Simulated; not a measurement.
A run of the program is set up as follows.

input.yaml

```yaml
crystal:
  lattice:
    - [4.02, 0.0, 0.0]
    - [0.0, 4.02, 0.0]
    - [0.0, 0.0, 4.02]
  atoms:
    - { symbol: Ba, position: [0.0, 0.0, 0.0] }
    - { symbol: Fe, position: [0.5, 0.5, 0.5], spin: 3.0 }
    - { symbol: O, position: [0.5, 0.0, 0.5] }
    - { symbol: O, position: [0.0, 0.5, 0.5] }
    - { symbol: O, position: [0.5, 0.5, 0.0] }
hamiltonian:
  xc: pbe
  pseudopotentials: { kind: paw }
magnetization:
  spin_polarized: true
kpoints:
  mp_grid: { grid: [7, 7, 7] }
scf:
  occupations: { method: gaussian, width: 0.012 }
output:
  forces: true
  stress: true
  eigenvalues: true
```

Potentials or basis: built-in PAW.

Command:

```console
$ dft run input.yaml --threads 2 --pin off --max-ram 5632MiB --backend cpu --events-out ev --progress --plain --runs-dir out
```

Question: What does it give for the net moment?

Answer: 3.88 μB per cell.

Question: Predict the absolute moment.

Answer: 3.94 μB per cell.

Question: What does it give for the band gap on the k mesh?

Answer: None (metal or under the smearing width).

Caveat: a cell with one magnetic atom can't hold antiferromagnetic order, which such compounds often take; semilocal functionals often make such compounds metallic where correlation or magnetic order opens a gap, which also shifts bond lengths. The run has no spin-orbit coupling, so splittings on Ba are missing.

Cost: the PBE single point behind this (5 atoms in its input) needed 2.8 s of wall time on 2 threads of Intel Xeon Platinum 8488C (Sapphire Rapids), with a peak memory of 0.46 GiB. The host was shared with other jobs. The program was a development build.
